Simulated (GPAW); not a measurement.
Runs of GPAW 26.7.0 on Pb. The structure is cubic, space group Im-3m (No. 229). Conventional cell: a = 3.959 Å, b = 3.959 Å, c = 3.959 Å, α = 90.00°, β = 90.00°, γ = 90.00°. Around Pb (site symmetry m-3m) lie 8 Pb at 3.43 Å. This isn't the form of Pb at room conditions, which is fcc.

| task | level | potentials or basis | cell | k mesh | cutoff (eV) | maxiter | convergence | optimizer | fmax | max steps | mesh quality | gap on the mesh (eV) | pressure (GPa) | relaxed volume (Å³/atom) |
| --- | --- | --- | --- | --- | --- | --- | --- | --- | --- | --- | --- | --- | --- | --- |
| single point | RPBE | the program's PAW data sets (release 1.2.1) made for this functional, pw | as given | 8 × 8 × 8 | 500 | 120 | default | - | - | - | not flagged | none | 2.3 | - |
| relaxation of cell and atoms | PBEsol | PAW data sets generated in the run's folder for this functional, pw | relaxed | 9 × 9 × 9 | 600 | 150 | density=1e-05 forces=0.0001 | BFGS | 0.02 eV/Å | 60 | not flagged | none | 0.0 | 29.47 |
| G0W0 quasiparticle levels | RPBE | the program's PAW data sets (release 1.2.1) made for this functional, pw | as given | 5 × 5 × 5 | 500 | 150 | - | - | - | - | coarse | none | - | - |
| relaxation of cell and atoms | PBEsol+D3(BJ)+ATM | PAW data sets generated in the run's folder for this functional, pw | relaxed | 9 × 9 × 9 | 600 | 150 | density=1e-05 forces=0.0001 | BFGS | 0.02 eV/Å | 60 | not flagged | none | 0.0 | 28.12 |
| relaxation of cell and atoms | PBEsol+D3(BJ) | PAW data sets generated in the run's folder for this functional, pw | relaxed | 9 × 9 × 9 | 600 | 150 | density=1e-05 forces=0.0001 | BFGS | 0.02 eV/Å | 60 | not flagged | none | -0.1 | (a) |

Alike in all rows: no spin polarisation; smearing fermi-dirac 0.05 eV.

Estimate the missing entries.

(a) 27.99.

Caveats: some runs use coarse meshes; the real-space grid changes only in steps as the cell moves (some runs); pairwise dispersion overbinds metals, which lowers pressure and volume (some runs); the cutoff is short for stress and forces, so pressures can be off by a GPa or more (some runs); G0W0 is unreliable with partly filled bands (some runs); on this mesh the treatment of q = 0 moves the result by about a tenth of an eV (some runs); the long-wavelength limit can be off by a per cent or two (some runs).

A k mesh can miss the band edges, and the runs leave out spin-orbit coupling on Pb.

A gap of «none» marks a metal or a gap under the smearing width.

Cost: 5 timed runs behind this took 6.9 s to 2.5 min of wall time each (median 19 s), on one thread of Arm Neoverse V1 or Intel Xeon 6975P-C (Granite Rapids). For example: RPBE single point, 6.9 s; PBEsol+D3(BJ) cell relaxation, 19 s; PBEsol cell relaxation, 19 s. The times give a sense of scale, and aren't a controlled comparison. The hosts were shared with other jobs.
